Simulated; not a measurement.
**ThNF: relax at fixed volume, PBE (computed with an electronic-structure code, plane waves, PAW)**

Command:

```bash
dft run input.yaml --threads 8 --pin off --max-ram 12288MiB --backend cpu --events-out ev --progress --plain --runs-dir out
```

The input:

```yaml
crystal:
  lattice:
    - [2.0079793966, 1.1593074452, 6.8380789138]
    - [-2.0079793966, 1.1593074452, 6.8380789138]
    - [0.0, -2.3186148904, 6.8380789138]
  atoms:
    - { symbol: F, position: [0.1310490506, 0.1310490506, 0.1310490506] }
    - { symbol: F, position: [0.8689509494, 0.8689509494, 0.8689509494] }
    - { symbol: "N", position: [0.6230068837, 0.6230068837, 0.6230068837] }
    - { symbol: "N", position: [0.3769931163, 0.3769931163, 0.3769931163] }
    - { symbol: Th, position: [0.7379818563, 0.7379818563, 0.7379818563] }
    - { symbol: Th, position: [0.2620181437, 0.2620181437, 0.2620181437] }
basis:
  ecutwfc: 420
  ecutrho_ratio: 4
kpoints:
  mp_grid: { grid: [6, 6, 6] }
hamiltonian:
  xc: pbe
scf:
  occupations: { method: gaussian, width: 0.05 }
output:
  forces: true
  stress: true
  eigenvalues: true
relax:
  f_tol: 0.01
  max_steps: 40
  cell: { stress_tol: 0.1, fix: [volume] }
```

Question: What does this run give?

Answer: gap on the mesh 2.27 eV; pressure -0.2 GPa; the cell vectors change by under 0.002 Å.

Output (shortened):

```
Engine: dft, aarch64-unknown-linux-gnu
Crystal: 6 atoms, lattice volume = 95.509 Å³
Basis set: ecut = 420 eV, 1883 PW (Γ), FFT grids on a1−a3, a2−a3, a3, exchange–correlation on 54×54×100 points (8 copies of the dense FFT grid, shifted against one another)
Bands: 30, of which v1, the nominal top of the filled ones, is band 24 counted from 1 (23 counted from 0)
Symmetry: 12 space group operations
Space group: R-3m (ITA 166), of the structure as read, at distance tolerance 4.6e-5 Å
k-points: 32 of 216
Initial wavefunctions: pseudopotential atomic-orbital guess
Functional: x = pbe(κ = 0.804, μ = 0.2195149727645171), c = pbe(β = 0.06672455060314922)
[…]
  atom   3  N      0.00000000    -0.00000000     0.00495877
  atom   4  N      0.00000000     0.00000000    -0.00495877
  atom   5  Th     0.00000000     0.00000000    -0.00008949
  atom   6  Th     0.00000000    -0.00000000     0.00008949
--- Stress (GPa, compression-positive) ---
       -0.172993       0.000000       0.000000
        0.000000      -0.172993      -0.000000
        0.000000      -0.000000      -0.184049
  P = ⅓ Tr σ = -0.1767 GPa (-1.767 kbar)
--- Relaxed structure (1 steps of the walk, 1 accepted, 1 SCFs on fresh bases) ---
  F+E_penalty+E_count = -28863.47289427 eV   max|allowed force component| = 4.959e-3 eV/Å   (the final SCF, on the basis selected at the relaxed cell)
  cell:  # Å, volume = 95.5088 Å³
    - [2.0079793966396364, 1.1593074451771166, 6.8380789138]
    - [-2.0079793966396364, 1.1593074451771166, 6.8380789138]
    - [0.0, -2.318614890354232, 6.8380789138]
  atoms:
    - { symbol: F, position: [0.1310490506, 0.1310490506, 0.1310490506] }
    - { symbol: F, position: [0.8689509494, 0.8689509494, 0.8689509493999998] }
    - { symbol: N, position: [0.6230068836999999, 0.6230068836999999, 0.6230068836999999] }
    - { symbol: N, position: [0.3769931162999999, 0.3769931162999999, 0.3769931162999999] }
    - { symbol: Th, position: [0.7379818562999999, 0.7379818562999999, 0.7379818562999999] }
    - { symbol: Th, position: [0.2620181437, 0.2620181437, 0.26201814369999993] }
```

Time: 2.4 s on 8 threads of Arm Neoverse V1, on a shared host, peak memory 0.55 GiB.

Caveats: its cell was relaxed in this study with PBE, without a dispersion term; spin–orbit coupling is left out; the structure was taken from the Materials Project database, whose cells are computed, and wasn't matched to a measured crystal.
